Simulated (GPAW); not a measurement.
Runs of GPAW 26.7.0 on CdTe. The structure is cubic, space group F-43m (No. 216). The conventional cell has a = 6.410 Å, b = 6.410 Å, c = 6.410 Å, α = 90.00°, β = 90.00°, γ = 90.00°. Te (site symmetry -43m) is surrounded by 4 Cd at 2.78 Å. Cd (site symmetry -43m) is surrounded by 4 Te at 2.78 Å. 

```tsv
task	level	potentials or basis	cell	k mesh	cutoff (eV)	smearing	maxiter	optimizer	fmax	max steps	target pressure	mesh quality	gap on the mesh (eV)	pressure (GPa)
relaxation of cell and atoms	PBEsol	PAW data sets generated in the run's folder for this functional, pw	relaxed to 5 GPa	7 × 7 × 7	600	fermi-dirac 0.05 eV	150	BFGS	0.02 eV/Å	60	5 GPa	not flagged	0.95	5.0
single point	LDA	the program's PAW data sets (release 1.2.1) made for this functional, pw	as given	6 × 6 × 6	450	fermi-dirac 0.05 eV	120	-	-	-	-	not flagged	(b)	-1.1
relaxation of cell and atoms	PBEsol	PAW data sets generated in the run's folder for this functional, pw	relaxed to 10 GPa	7 × 7 × 7	600	fermi-dirac 0.05 eV	150	BFGS	0.02 eV/Å	60	10 GPa	not flagged	(a)	10.0
relaxation of cell and atoms	PBEsol	PAW data sets generated in the run's folder for this functional, pw	relaxed	7 × 7 × 7	600	fermi-dirac 0.05 eV	150	BFGS	0.02 eV/Å	60	-	not flagged	0.68	0.0
```

Alike in all rows: no spin polarisation.

Problem. Estimate the missing entries.

Solution. (a) 1.16; (b) 0.61.

Caveats: spin-orbit coupling is left out, which moves the levels of the heavy elements; the real-space grid changes only in steps as the cell moves (some runs); the cutoff is short for stress and forces, so pressures can be off by a GPa or more (some runs).

A k mesh can miss the band edges, and the runs leave out spin-orbit coupling on Cd, Te.

Runs at the PBE level aren't shown here.

Wall times with 2 atoms in the input: LDA single point, 6.5 s on one thread of Intel Xeon Platinum 8488C (Sapphire Rapids); PBEsol cell relaxation (3 runs), 42 to 59 s each on one thread of Arm Neoverse V2. The times give a sense of scale, and aren't a controlled comparison. The hosts were shared with other jobs, which can slow a run.
